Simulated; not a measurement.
Band structure of NaGdS2

```yaml
crystal:
  lattice:
    - [2.00674, 1.15859, 6.63963]
    - [-2.00674, 1.15859, 6.63963]
    - [0.00000, -2.31718, 6.63963]
  atoms:
    - { symbol: Na, position: [0.00000, 0.00000, 0.00000] }
    - { symbol: Gd, position: [0.50000, 0.50000, 0.50000] }
    - { symbol: S, position: [0.24472, 0.24472, 0.24472] }
    - { symbol: S, position: [0.75528, 0.75528, 0.75528] }
```

Atom numbers follow the list: Na1, Gd2, S3, S4.

The structure is an experimental refinement, used without relaxation.

Where the f shell is localised, expect the real compound to differ from this run without U.

Other magnetic orders may lie lower; this is the state that the run reached.

Spin–orbit coupling is left out, though it moves levels of the heavy atoms by tenths of an eV or more.

These are results of DFT, PBE, all-electron LAPW, scalar-relativistic, not measurements.

Numerical set-up: a Γ-centred 10×10×10 k mesh, Fermi–Dirac smearing of 0.03 eV, basis error target 1 meV/atom, spin-polarised from start moments Gd2 7 μB, ending with a cell moment of 7.00 μB.

Points in fractions of the reciprocal vectors of this cell: Γ (0, 0, 0), T (0.5, 0.5, 0.5), H2 (0.813, 0.187, 0.5), H0 (0.5, -0.187, 0.187), L (0.5, 0, 0), S0 (0.343, -0.343, 0), S2 (0.657, 0, 0.343), F (0.5, 0, 0.5). The path joins them by straight lines in the order Γ–T–H2–H0–L–Γ–S0–S2–F; legs that retrace an earlier one aren't tabulated. Energies are in eV from the top of the valence band.

Q: List the spin-up levels at S0 between -20 and 5.5 eV.

A: -10.79, -10.77, -3.47, -3.44 (×2), -3.40, -3.38 (×2), -3.38, -2.58, -2.35, -2.24, -1.67, -1.38, -1.00, 3.60, 4.21, 4.27.

Q: List the spin-down levels at T between -20 and 5.5 eV.

A: -19.27, -19.01 (×2), -11.38, -10.79, -2.40, -1.77, -1.54 (×2), -0.50 (×2), 1.71, 1.82 (×2), 1.91, 2.04, 2.15 (×2), 3.91, 3.96 (×2).

Q: List the spin-up levels at F between -20 and 5.5 eV.

A: -10.99, -10.65, -3.47, -3.44, -3.43, -3.41, -3.40, -3.37 (×2), -3.37, -2.27, -1.61, -1.44, -0.81, -0.78, 1.94, 5.08, 5.17, 5.25.

Q: What is the band gap?

A: 1.71 eV.

Timing: the run behind this (4 atoms in its input) took 3.2 min (wall time) on one thread (processor not recorded). The program was a development build.
